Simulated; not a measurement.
GaFe (P-6m2); volume scaled by 0.9.

```yaml
crystal:
  lattice:
    - [2.65329, 0.00000, 0.00000]
    - [-1.32665, 2.29782, 0.00000]
    - [0.00000, 0.00000, 3.89168]
  atoms:
    - { symbol: Ga, position: [0.00000, 0.00000, 0.50000] }
    - { symbol: Fe, position: [0.66667, 0.33333, 0.00000] }
```

The reference geometry is a structure from the Materials Project; nothing is relaxed.

Functional, mesh and filling: PBE, 14×14×8 k mesh, Fermi–Dirac smearing of 0.03 eV. PAW means the program on its default frozen-core files. Site moments are integrated in spheres about the atoms. Start moments (μB): Fe2 3.

Iteration by iteration:

```tsv
iteration	Harris–Foulkes energy less the last (meV)	density residual (eV)	M (μB)	∫|m| (μB)
1	-349.899	1.8e+00	2.0001	2.2498
2	-102.961	6.2e-01	2.0445	2.3280
3	24.131	1.8e-01	2.0433	2.3312
4	-119.026	9.6e-01	1.9180	2.2071
5	5.117	2.4e-02	1.9540	2.2361
6	-0.107	3.4e-03	1.9107	2.1788
7	0.070	7.2e-04	1.9037	2.1635
8	0.024	4.1e-06	1.9022	2.1547
9	0.000	1.1e-06	1.9019	2.1520
10	0.000	6.6e-08	1.9019	2.1517
```

Site moments (μB): Ga1 -0.05, Fe2 1.99. Cell moment 1.90 μB.

The runs typed with the search for lower states off end where their start leads. The magnetic state is the one that this cell and start allow. It needn't be the compound's measured order, which may need a larger cell or be absent.

Cost: the run behind this (2 atoms in its input) took 17 s of wall time on one thread of Arm Neoverse V1, with a peak memory of 0.4 GiB. The command was `dft run input.yaml --threads 1 --pin off --max-ram 3072MiB --backend cpu --events-out ev --progress --plain --runs-dir out`. The host was shared, and the program was a development build.
